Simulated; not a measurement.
**H3ClO: what symmetry allows forces and stress to be**

```yaml
crystal:
  lattice:
    - [2.42328, 1.39908, 3.84381]
    - [-2.42328, 1.39908, 3.84381]
    - [0.00000, -2.79817, 3.84381]
  atoms:
    - { symbol: H, position: [0.63804, 0.29089, 0.30060] }
    - { symbol: H, position: [0.30060, 0.63804, 0.29089] }
    - { symbol: H, position: [0.29089, 0.30060, 0.63804] }
    - { symbol: Cl, position: [0.02003, 0.02003, 0.02003] }
    - { symbol: O, position: [0.45445, 0.45445, 0.45445] }
```

All numbers below come from DFT PBE, scalar-relativistic, plane waves, PAW.

Plane waves to 420 eV, a k mesh through Γ of 6×6×6 on the computed 5-atom cell and Gaussian smearing (0.02 eV); no spin polarisation.

This distorted cell has space group R3, with 3 operations.

Task: Without a calculation: in which directions can each atom feel a force?

Result: A force must be left unchanged by every operation that keeps its atom in place, so it lies in the space that those operations leave fixed. Atoms that the group maps onto each other feel forces of one size.
| atom | site symmetry | operations at the site | equivalent to atom | allowed force (Cartesian) |
| --- | --- | --- | --- | --- |
| H1 | 1 | 1 | 1 | any direction |
| H2 | 1 | 1 | 1 | any direction |
| H3 | 1 | 1 | 1 | any direction |
| Cl4 | 3. | 3 | 4 | along (0.00, 0.00, 1.00) |
| O5 | 3. | 3 | 5 | along (0.00, 0.00, 1.00) |

That leaves 5 independent force components of 15, tied by 1 condition that the forces sum to zero, so 4 remain. A relaxation in this cell that keeps the symmetry moves the atoms in these directions alone.

Task: And the stress tensor?

Result: It must be invariant under the point group, which leaves 2 independent components: yz, xz, xy vanish; xx = yy.

Task: Do the computed values obey this?

Result: Yes. Forces (eV/Å):
```
H1  -0.675 -0.325  1.061
H2   0.619 -0.422  1.061
H3   0.056  0.747  1.061
Cl4  0.000  0.000  0.039
O5   0.000  0.000 -3.221
```

Stress (GPa, compression positive, xx yy zz yz xz xy): -4.51 -4.51 -3.48 0.00 0.00 0.00. The program imposes the same operations on density, forces and stress, so this confirms the analysis and is no independent test of the calculation.

The cell holds layers, and where no dispersion correction was added their binding is poorly described.

Time and hardware: the PBE single point behind this (5 atoms in its input) took 3.9 s of wall time on one thread (processor not recorded). The program was a development build.
